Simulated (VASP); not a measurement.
Wanted: the native input for a VASP 6.6.1 run.

| Item | Value |
| --- | --- |
| Task | relaxation of cell and atoms |
| Functional | PBEsol |
| Potentials or basis | VASP PAW PBE potentials, release 64 (Ti_sv, Zn, O) |
| Cutoff | 600 eV |
| k mesh | 6 × 6 × 6 |
| Occupations | gaussian, width 0.03 eV |
| Spin | no spin polarisation |
| Further INCAR settings | ALGO = Normal; EDIFF = 1e-07; IBRION = 2; EDIFFG = -0.005; NSW = 90; ISIF = 3 |

The structure of TiZnO3 lies in POSCAR:

```
TiZnO3                                  
1.0
    2.5332405841      1.4625671685      4.6107673503
   -2.5332406148      1.4625671155      4.6107673503
    0.0000000306     -2.9251342840      4.6107673503
  Ti              Zn              O             
     2     2     6
Direct
     0.1461406985684451    0.1461406985684451    0.1461406985684451
     0.8538593014315548    0.8538593014315548    0.8538593014315548
     0.3605269514538796    0.3605269514538796    0.3605269514538796
     0.6394730485461205    0.6394730485461205    0.6394730485461205
     0.4377650799674753    0.7745545664505643    0.0502663019775283
     0.0502663019775283    0.4377650799674753    0.7745545664505642
     0.7745545664505643    0.0502663019775282    0.4377650799674754
     0.5622349200325247    0.2254454335494356    0.9497336980224715
     0.2254454335494356    0.9497336980224717    0.5622349200325246
     0.9497336980224715    0.5622349200325246    0.2254454335494356
```

The cell is a database's computed one.

One way to write it, as run:

INCAR

```
SYSTEM = TiZnO3
PREC = Accurate
ENCUT = 600
EDIFF = 1E-7
ISMEAR = 0
SIGMA = 0.03
LREAL = .False.
LASPH = .True.
NELM = 80
ALGO = Normal
ISIF = 3
LWAVE = .False.
LCHARG = .False.
GGA = PS
IBRION = 2
NSW = 90
EDIFFG = -0.005
KPAR = 4
```

KPOINTS

```
regular mesh
0
Gamma
  6 6 6
  0 0 0
```

Potentials or basis: VASP PAW PBE potentials, release 64 (Ti_sv, Zn, O).

Run with:

```console
$ cat potpaw_PBE.64/Ti_sv/POTCAR potpaw_PBE.64/Zn/POTCAR potpaw_PBE.64/O/POTCAR > POTCAR
$ mpirun -np 4 vasp_std > vasp.out
```

Results of the run:

| Property | Result |
| --- | --- |
| Relaxed volume | 10.25 Å³/atom |
| Relaxed cell | a = 5.461 Å, b = 5.461 Å, c = 5.461 Å, α = 55.28°, β = 55.28°, γ = 55.28° |
| Space group after relaxing (to 0.05 Å) | R-3 (No. 148) |
| Energy gained by relaxing | 0.0 meV/atom |
| Ionic steps | 2 |
| Pressure after relaxing | 0.0 GPa |
| Largest force after relaxing | 0.003 eV/Å |
| Band gap on the k mesh | 3.09 eV, indirect (least direct gap 3.13 eV) |

Caveat: the PAW data sets were made with another functional, which shifts forces and pressure a little.

Wall time 2.6 min on 4 MPI ranks on Intel(R) Xeon(R) Platinum 8488C (Sapphire Rapids), with other jobs on the host, peak memory 0.47 GiB a rank.
